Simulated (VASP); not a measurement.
Write the native input for VASP 6.6.1 that does the following.

- Task: single point
- Functional: PBE
- Potentials or basis: VASP PAW PBE potentials, release 64 (Ga_d, H)
- Cutoff: 520 eV
- k mesh: 10 × 10 × 10
- Occupations: gaussian, width 0.1 eV
- Spin: no spin polarisation
- Dipole correction: no
- Further INCAR settings: ALGO = Normal; EDIFF = 1e-07; NBANDS = 14

The structure of GaH lies in POSCAR:

```
GaH
1.0
    0.0000000000      2.2645405535      2.2645405535
    2.2645405535      0.0000000000      2.2645405535
    2.2645405535      2.2645405535      0.0000000000
Ga H
1 1
Direct
    0.0000000000      0.0000000000      0.0000000000
    0.5000000000      0.5000000000      0.5000000000
```

The cell comes from a database or a generator and needn't be the stable form of this composition.

The cell isn't the ideal one: Fe -> Ga on all its sites, cell and atoms relaxed.

These files were run (other wordings do the same):

INCAR

```
  PREC = Accurate
  ENCUT = 520
  EDIFF = 1E-7
  ISMEAR = 0
  SIGMA = 0.1
  LREAL = F
  LASPH = T
  NELM = 80
  ALGO = Normal
  ISIF = 2
  LWAVE = F
  LCHARG = F
  GGA = PE
  NBANDS = 14
```

KPOINTS

```
regular mesh
0
Gamma
  10 10 10
```

Potentials or basis: VASP PAW PBE potentials, release 64 (Ga_d, H).

The run is started by

```console
$ cat potpaw_PBE.64/Ga_d/POTCAR potpaw_PBE.64/H/POTCAR > POTCAR
$ mpirun -np 1 vasp_std > vasp.out
```

It gave:

The pressure is 0.1 GPa and the band gap on the k mesh is none (metal or under the smearing width).

It took 9.3 s on 1 thread of Intel(R) Xeon(R) Platinum 8488C (Sapphire Rapids) (shared host), peak memory 0.14 GiB.
